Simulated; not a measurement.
Here is a calculation.

The input input.yaml:

```yaml
crystal:
  lattice:
    - [3.98, 0.0, 0.0]
    - [0.0, 3.98, 0.0]
    - [0.0, 0.0, 3.98]
  atoms:
    - { symbol: Tl, position: [0.0, 0.0, 0.0] }
    - { symbol: Br, position: [0.5, 0.5, 0.5] }
hamiltonian:
  xc: pbe
  pseudopotentials: { kind: paw }
kpoints:
  mp_grid: { grid: [7, 7, 7] }
scf:
  occupations: { method: gaussian, width: 0.022 }
output:
  forces: true
  stress: true
  eigenvalues: true
  write_density: true
  write_potential: true
  elf: true
  volumetric_format: npy
```

Potentials or basis: built-in PAW.

Command:

```bash
$ dft run input.yaml --threads 2 --pin off --max-ram 5632MiB --backend cpu --events-out ev --progress --plain --runs-dir out
```

(1) Estimate the pressure.

(2) Predict the band gap on the k mesh.

Answers

(1) 1.2 GPa.

(2) 2.29 eV, direct.

Caveat: odd divisions of the mesh miss points on the zone boundary, where band edges often lie, so the gap on the mesh can be too wide; spin-orbit coupling is left out, which as a rule narrows the gap of such compounds by several tenths of an eV.

Time and hardware: the PBE single point behind this (2 atoms in its input) took 2.3 s of wall time on 2 threads of Intel Xeon at 2.5 GHz (Skylake/Cascade Lake), with a peak memory of 0.33 GiB. The host was shared with other jobs. The program was a development build.
